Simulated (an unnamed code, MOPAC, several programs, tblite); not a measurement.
Energy against volume for a 7-atom cell of KSrCO3F from a published structure, at fixed shape and fractional coordinates, computed by several methods (PBE and r2SCAN, where shown, with plane waves in the unnamed code); the cell shown is that of r2SCAN. With free coordinates or axes held, a curve is too stiff, and on another method's shape its minimum isn't the method's own volume. The symmetry is P-6m2 (No. 187, hexagonal); conventional cell a = 5.246 Å, c = 4.710 Å, 16.04 Å³ an atom. K is surrounded by 6 O at 2.93 Å and 3 F at 3.03 Å; Sr is surrounded by 2 F at 2.35 Å and 6 O at 2.63 Å; C is surrounded by 3 O at 1.29 Å; O is surrounded by 1 C at 1.29 Å and 2 Sr at 2.63 Å and 2 K at 2.93 Å; F is surrounded by 2 Sr at 2.35 Å and 3 K at 3.03 Å. No spin polarisation; the structure comes from an open crystallographic database, the properties from the calculation. Energies count from each curve's lowest point; fits are third-order Birch-Murnaghan.

```cif
data_structure
_symmetry_space_group_name_H-M 'P-6m2'
_symmetry_Int_Tables_number 187
_cell_length_a 5.2459
_cell_length_b 5.2459
_cell_length_c 4.7100
_cell_angle_alpha 90.000
_cell_angle_beta 90.000
_cell_angle_gamma 120.000
_cell_volume 112.25
loop_
_atom_site_label
_atom_site_type_symbol
_atom_site_symmetry_multiplicity
_atom_site_Wyckoff_symbol
_atom_site_fract_x
_atom_site_fract_y
_atom_site_fract_z
_atom_site_occupancy
K1 K 1 a 0.00000 0.00000 0.00000 1
Sr1 Sr 1 f 0.66667 0.33333 0.50000 1
C1 C 1 d 0.33333 0.66667 0.50000 1
O1 O 3 k 0.61723 0.80862 0.50000 1
F1 F 1 e 0.66667 0.33333 0.00000 1
```

r2SCAN, on the shape of its own relaxed cell:
```
V (Å³/atom)  E (meV/atom)
     15.074         18.63
     15.555          4.42
     16.036          0.00
     16.517          3.95
     16.998         15.06
```
V₀ = 16.04 Å³ an atom and B₀ = 93 GPa.

GFN2-xTB (tblite), on the shape of the cell shown, as a cluster of 56 atoms at the zone centre:
```tsv
V (Å³/atom)	E (meV/atom)
14.112	0.00
15.074	8.60
16.036	38.32
16.998	82.15
17.960	135.54
```
The lowest point is an end point, so the minimum isn't bracketed.

**Question.** PBE, on the shape of its own relaxed cell, gives

| V (Å³/atom) | E (meV/atom) |
| --- | --- |
| 15.667 | 17.35 |
| 16.167 | 4.13 |
| 16.667 | 0.00 |
| 17.167 | 3.68 |
| 17.667 | 14.01 |

What equilibrium volume and bulk modulus follow?

**Answer.** V₀ = 16.67 Å³ an atom and B₀ = 83 GPa.

light PBE (260 eV, its own mesh), on the shape of the cell shown:
```csv
V (Å³/atom),E (meV/atom)
14.753,87.86
15.395,19.99
16.036,0.00
16.678,9.16
17.319,2.66
17.960,26.63
```
The points scatter about a smooth fit, as a low cutoff and a light mesh can make them, so no fit is quoted.

**Question.** PM7 (MOPAC), on the shape of the cell shown, as a cluster of 56 atoms at the zone centre, gives
```tsv
V (Å³/atom)	E (meV/atom)
14.112	14.60
15.074	0.00
16.036	32.96
16.998	92.32
17.960	165.77
```
What equilibrium volume and bulk modulus follow?

**Answer.** V₀ = 14.82 Å³ an atom and B₀ = 137 GPa.

Wall time of the runs, where recorded: PBE single point in the unnamed code (11 runs, 7 atoms), 1.1 to 5.1 s each on 2 threads; r2SCAN single point in the unnamed code (5 runs, 7 atoms), 12 s each on 2 threads. They ran on Arm Neoverse V1. The times give a sense of scale, and aren't a controlled comparison. The hosts were shared, so the times are rough. The unnamed code was a development build.
